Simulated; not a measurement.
## Strain response of SiC

Level of theory: DFT PBE, scalar-relativistic, plane waves, PAW. Run with 420 eV cutoff, 12×12×6 k-mesh, Gaussian smearing of 0.02 eV, no spin polarisation.

Starting point, cell and atoms relaxed:

```
CELL_PARAMETERS angstrom
3.09194 0.00000 0.00000
-1.54597 2.67770 0.00000
0.00000 0.00000 5.07429
ATOMIC_POSITIONS crystal
Si 0.33333 0.66667 0.49958
Si 0.66667 0.33333 0.99958
C 0.33333 0.66667 0.87542
C 0.66667 0.33333 0.37542
```

Deformation: shear that moves c along a by the strain times its height over the a-b plane, the cell held and the atoms relaxed, all within the symmetry that the strain leaves. Energies are extrapolated to zero smearing. Stress is positive in compression, on the Cartesian axes of the cell above. Gaps are Kohn–Sham gaps over the whole zone.

| strain (%) | ΔE (meV/atom) | a (Å) | b (Å) | c (Å) | σxx (GPa) | σyy (GPa) | σzz (GPa) | σyz (GPa) | σxz (GPa) | σxy (GPa) | gap (eV) |
| --- | --- | --- | --- | --- | --- | --- | --- | --- | --- | --- | --- |
| +0.0 | 0.0 | 3.092 | 3.092 | 5.074 | 0.00 | 0.00 | 0.00 | 0.00 | 0.00 | 0.00 | 2.31 |
| +2.0 | 2.0 | 3.092 | 3.092 | 5.075 | -0.08 | 0.03 | 0.02 | 0.00 | -3.02 | 0.00 | 2.27 |
| +4.0 | 7.9 | 3.092 | 3.092 | 5.078 | -0.34 | 0.12 | 0.10 | 0.00 | -6.01 | 0.00 | 2.20 |
| +6.0 | 17.7 | 3.092 | 3.092 | 5.083 | -0.77 | 0.28 | 0.21 | 0.00 | -8.95 | 0.00 | 2.14 |
| +8.0 | 31.3 | 3.092 | 3.092 | 5.090 | -1.37 | 0.49 | 0.37 | 0.00 | -11.83 | 0.00 | 2.07 |
| +12.0 | 69.6 | 3.092 | 3.092 | 5.111 | -2.99 | 1.08 | 0.79 | 0.00 | -17.27 | 0.00 | 1.97 |

Cost: 12 of the runs behind this (inputs of 4 atoms) took 3 to 42 s of wall time each (median 19 s), on one thread of Arm Neoverse V2. Among them: PBE single point, 3 s; PBE relaxation (5 runs), 35 to 42 s each. Launch command: `dft run input.yaml --threads 1 --pin off --max-ram 2560MiB --backend cpu --events-out ev --progress --plain --runs-dir out`. Each time covers all that its run computed. The hosts were shared, so the times are rough. The program was a development build.
